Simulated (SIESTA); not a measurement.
Sn2Ir:

```
Ir Sn
1.0
     0.00000    3.16900    3.16900
     3.16900    0.00000    3.16900
     3.16900    3.16900    0.00000
Ir Sn
1 2
Direct
  0.00000 0.00000 0.00000
  0.75000 0.75000 0.75000
  0.25000 0.25000 0.25000
```

* Program: SIESTA 5.4.2
* Task: relaxation of cell and atoms
* Functional: PBE
* Potentials or basis: PseudoDojo 0.5 standard (PBE files)
* Basis: DZP (energy shift 0.003 Ry; two zetas on semicore shells)
* Grid cutoff: 800 Ry
* Energy shift: 0.003 Ry
* k mesh: 5 × 5 × 5
* Occupations: fermi-dirac, width 0.05 eV
* Spin: no spin polarisation

At the start: pressure 8.3 GPa; volume 21.22 Å³/atom.

Problem. How do energy, volume and symmetry change on relaxing?

Solution. Over 4 steps the energy falls by 36.8 meV/atom and the volume is 22.70 Å³/atom (+7.0 %); space group Fm-3m (No. 225, to 0.05 Å).

Step by step:
| step | energy change (eV) | largest force (eV/Å) | pressure (GPa) | volume (Å³) |
| --- | --- | --- | --- | --- |
| 1 | 0.0000 | 0.0000 | 8.35 | 63.65 |
| 2 | -0.0252 | 0.0000 | 7.24 | 64.17 |
| 3 | -0.1102 | 0.0001 | 0.33 | 67.89 |
| 4 | -0.1105 | 0.0000 | -0.04 | 68.11 |

Final structure:
```yaml
crystal:
  lattice:
    - [0.00007, 3.24145, 3.24145]
    - [3.24145, 0.00007, 3.24145]
    - [3.24145, 3.24145, 0.00007]
  atoms:
    - { symbol: Ir, position: [0.00000, 0.00000, 0.00000] }
    - { symbol: Sn, position: [0.75000, 0.75000, 0.75000] }
    - { symbol: Sn, position: [0.25000, 0.25000, 0.25000] }
```

Caveat: short orbitals over semicore shells can move pressures by several GPa; the basis of atomic orbitals isn't converged, which shifts pressures, moduli and gaps.

Run time: the PBE cell relaxation behind this (3 atoms in its input) took 3.1 min of wall time on one thread of Intel Xeon 6975P-C (Granite Rapids). Launch command: `siesta Sn2Ir.fdf > Sn2Ir.out 2>&1`. The host was shared with other jobs, which can slow a run.
